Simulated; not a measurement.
Tc:

```xyz
4
Lattice="2.7394 0.0000 0.0000 -1.3697 2.3724 0.0000 0.0000 0.0000 8.7697" Properties=species:S:1:pos:R:3 pbc="T T T"
Tc    1.3697    0.7908    6.5773
Tc    0.0000    0.0000    4.3848
Tc    0.0000    1.5816    2.1924
Tc    0.0000    0.0000    0.0000
```

Program: an electronic-structure code. Alike in all runs: task band structure; potentials or basis all-electron LAPW, scalar-relativistic; no spin polarisation; cell as given; k mesh 11 × 11 × 3; cutoff (eV) 243; smearing fermi-dirac 0.05 eV; basis error allowed 0.002 eV/atom.

Order these runs on this cell by their pressure, lowest first.
A. level LDA
B. level r2SCAN
C. level PBEsol

A (-10.6 GPa), C (-5.3 GPa), B (-0.8 GPa).

Runs at the PBE level aren't shown here.

Timing: 3 timed runs behind this (inputs of 4 atoms) needed 63 to 72 s of wall time each, on 2 threads of Intel Xeon at 2.5 GHz (Skylake/Cascade Lake). The hosts were shared, and the program was a development build.
